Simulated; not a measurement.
Theory: DFT PBE, scalar-relativistic, plane waves, PAW, and for the lanthanide a 4f-in-core norm-conserving potential. All cells share a 690 eV cutoff and Γ-centred k meshes spaced at most about 0.3 Å⁻¹ (about 0.25 or finer for metals, 2π included). No spin polarisation.

All energies are static (0 K, no zero-point motion).

Problem. Which of these relaxed structures of HoTe₃ is the lowest in energy?
A.

```cif
data_structure
_symmetry_space_group_name_H-M 'P6_3/mmc'
_symmetry_Int_Tables_number 194
_cell_length_a 6.6450
_cell_length_b 6.6450
_cell_length_c 5.9695
_cell_angle_alpha 90.000
_cell_angle_beta 90.000
_cell_angle_gamma 120.000
_cell_volume 228.28
loop_
_atom_site_label
_atom_site_type_symbol
_atom_site_symmetry_multiplicity
_atom_site_Wyckoff_symbol
_atom_site_fract_x
_atom_site_fract_y
_atom_site_fract_z
_atom_site_occupancy
Ho1 Ho 2 d 0.33333 0.66667 0.75000 1
Te1 Te 6 h 0.17399 0.34799 0.25000 1
```

B.

```cif
data_structure
_symmetry_space_group_name_H-M 'Pm-3m'
_symmetry_Int_Tables_number 221
_cell_length_a 4.8576
_cell_length_b 4.8576
_cell_length_c 4.8576
_cell_angle_alpha 90.000
_cell_angle_beta 90.000
_cell_angle_gamma 90.000
_cell_volume 114.62
loop_
_atom_site_label
_atom_site_type_symbol
_atom_site_symmetry_multiplicity
_atom_site_Wyckoff_symbol
_atom_site_fract_x
_atom_site_fract_y
_atom_site_fract_z
_atom_site_occupancy
Ho1 Ho 1 a 0.00000 0.00000 0.00000 1
Te1 Te 3 c 0.50000 0.50000 0.00000 1
```

C.

```cif
data_structure
_symmetry_space_group_name_H-M 'Fm-3m'
_symmetry_Int_Tables_number 225
_cell_length_a 7.6804
_cell_length_b 7.6804
_cell_length_c 7.6804
_cell_angle_alpha 90.000
_cell_angle_beta 90.000
_cell_angle_gamma 90.000
_cell_volume 453.06
loop_
_atom_site_label
_atom_site_type_symbol
_atom_site_symmetry_multiplicity
_atom_site_Wyckoff_symbol
_atom_site_fract_x
_atom_site_fract_y
_atom_site_fract_z
_atom_site_occupancy
Ho1 Ho 4 a 0.00000 0.00000 0.00000 1
Te1 Te 4 b 0.50000 0.00000 0.00000 1
Te2 Te 8 c 0.25000 0.25000 0.75000 1
```

D.

```cif
data_structure
_symmetry_space_group_name_H-M 'Im-3m'
_symmetry_Int_Tables_number 229
_cell_length_a 6.3745
_cell_length_b 6.3745
_cell_length_c 6.3745
_cell_angle_alpha 90.000
_cell_angle_beta 90.000
_cell_angle_gamma 90.000
_cell_volume 259.03
loop_
_atom_site_label
_atom_site_type_symbol
_atom_site_symmetry_multiplicity
_atom_site_Wyckoff_symbol
_atom_site_fract_x
_atom_site_fract_y
_atom_site_fract_z
_atom_site_occupancy
Ho1 Ho 2 a 0.00000 0.00000 0.00000 1
Te1 Te 6 b 0.50000 0.00000 0.00000 1
```

Solution. D. The next of these, A, lies 51 meV/atom higher. Forms: D Im-3m; A Ni3Sn (D0_19) type, P6_3/mmc; C BiF3 (D0_3) type, Fm-3m; B Cu3Au (L1_2) type, Pm-3m. Counting Te atoms around Ho (those within 1.25 times the shortest such distance or 1.15 times the sum of covalent radii, 1.27 where that leaves under three; a plus sign parts nearer from farther groups): D has Ho 6; A has Ho 12; C has Ho 8+6; B has Ho 12. All come from invented guesses. The lowest form computed isn't among them: it has space group Cmcm (No. 63), 31.3 Å³/atom, is reached from a measured cell (COD) and lies 0.37 eV/atom below the best shown.

Spin–orbit coupling, which can matter for Te, is left out. In Im-3m, Fm-3m, Pm-3m an odd number of valence electrons (the lanthanide is held trivalent, its 4f shell in the core) allows no gap without spin; another valence of the lanthanide, a larger cell or a magnetic state could open one. Cells relaxed within their symmetry can be saddle points. Some types were kept out of the candidates beforehand, so the set may lack a known form.

The lanthanide is trivalent by construction, without f bands, f moments or other valences.
